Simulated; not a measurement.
The system is Mo2N.

```
Mo N
1.0
    -2.10000    2.10000    4.00000
     2.10000   -2.10000    4.00000
     2.10000    2.10000   -4.00000
Mo N
4 2
Direct
  0.74200 0.74200 0.00000
  0.49200 0.99200 0.50000
  0.00800 0.50800 0.50000
  0.25800 0.25800 0.00000
  0.75000 0.25000 0.50000
  0.00000 0.00000 0.00000
```

- Program: an electronic-structure code
- Task: relaxation of cell and atoms
- Functional: PBE
- Potentials or basis: all-electron LAPW, scalar-relativistic
- Basis error allowed: 0.002 eV/atom
- k mesh: 7 × 7 × 7
- Occupations: fermi-dirac, width 0.05 eV
- Spin: no spin polarisation

At the start: volume 11.76 Å³/atom.

Where does the relaxation end?

Over 8 steps the energy falls by 16.3 meV/atom and the volume is 12.09 Å³/atom (+2.8 %); space group I4_1/amd (No. 141, to 0.05 Å).

The path:
| step | energy change (eV) | largest force (eV/Å) | volume (Å³) |
| --- | --- | --- | --- |
| 1 | 0.0000 | 0.4361 | 70.56 |
| 2 | -0.0627 | 0.1976 | 73.87 |
| 3 | -0.0898 | 0.1836 | 72.76 |
| 4 | -0.0963 | 0.0340 | 72.22 |
| 5 | -0.0976 | 0.0139 | 72.49 |
| 6 | -0.0976 | 0.0093 | 72.51 |
| 7 | -0.0977 | 0.0027 | 72.52 |
| 8 | -0.0977 | 0.0028 | 72.52 |

Final structure:
```cif
data_structure
_symmetry_space_group_name_H-M 'P 1'
_symmetry_Int_Tables_number 1
_cell_length_a 5.0021
_cell_length_b 5.0021
_cell_length_c 5.0021
_cell_angle_alpha 129.571
_cell_angle_beta 129.571
_cell_angle_gamma 74.094
_cell_volume 72.52
loop_
_atom_site_label
_atom_site_type_symbol
_atom_site_fract_x
_atom_site_fract_y
_atom_site_fract_z
_atom_site_occupancy
Mo1 Mo 0.73770 0.73770 0.00000 1
Mo2 Mo 0.48770 0.98770 0.50000 1
Mo3 Mo 0.01230 0.51230 0.50000 1
Mo4 Mo 0.26230 0.26230 0.00000 1
N1 N 0.75000 0.25000 0.50000 1
N2 N 0.00000 0.00000 0.00000 1
```

Caveat: the k mesh is thin for a metal, which can move the energy by tens of meV per atom.

Time and hardware: the PBE cell relaxation behind this (6 atoms in its input) took 3.5 min on 4 threads of Intel Xeon at 2.5 GHz (Skylake/Cascade Lake), with a peak memory of 0.87 GiB. Launch command: `dft run input.yaml --threads 4 --pin off --max-ram 12288MiB --backend cpu --events-out ev --progress --plain --runs-dir out`. The host was shared with other jobs. The program was a development build.
